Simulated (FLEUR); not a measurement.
MnIr under changes of volume

One of the cells (12.885 Å³/atom); the others are scaled copies at fixed shape and fractional positions:

```
Ir Mn
1.0
     1.32460    0.76476    4.23986
    -1.32460    0.76476    4.23986
     0.00000   -1.52951    4.23986
Ir Mn
1 1
Direct
  0.00000 0.00000 0.00000
  0.50000 0.50000 0.50000
```

The cell comes from a database or a generator and needn't be the stable form of this composition.

| Property | Result |
| --- | --- |
| Program | FLEUR MaX-R8.1 (later development tree) |
| Functional | r2SCAN |
| Potentials or basis | all-electron |
| Basis | FLAPW |
| Kmax | 4.95 1/bohr |
| k mesh | 12 × 12 × 12 |
| Occupations | fermi-dirac, width 0.05 eV |
| Spin | collinear spin, ferromagnetic start |
| Starting moments | [0.6, 4.001] μB |

```csv
volume (Å³/atom),energy over the lowest point (meV/atom),moment (μB per cell)
12.112,227.50,3.09
12.369,162.62,3.20
12.885,67.20,3.32
13.400,?,?
13.658,0.00,3.44
```

What does the run at 13.400 Å³/atom give?

Energy over the lowest point 13.58 meV/atom; moment 3.40 μB per cell.

Worked out: A Birch-Murnaghan fit of order 2 (a polynomial in V^(-2/3)) to the other rows has its minimum at 14.00 Å³/atom, just outside them, with B0 = V·E''(V) = 231 GPa at fixed shape and positions, which overstates the stiffness. It gives 13.68 meV/atom at 13.400 Å³/atom, against the run's 13.58. A parabola through the other rows of the moment, of slope 0.118 μB per Å³/atom there, gives 3.41 μB, against the run's 3.40.

Energies are extrapolated to zero smearing.

Caveats: the meta-GGA is that of a development version, with a GGA for the radial functions and cores and without core tails.

Run times: 5 timed runs behind this (r2SCAN equation of state; inputs of 2 atoms) took 17 to 20 min of wall time each (median 18 min), on one thread of Arm Neoverse V1. Launch command: `inpgen -f crystal.txt -profile fastHighL; fleur_MPI`. The hosts were shared with other jobs, which can slow a run.
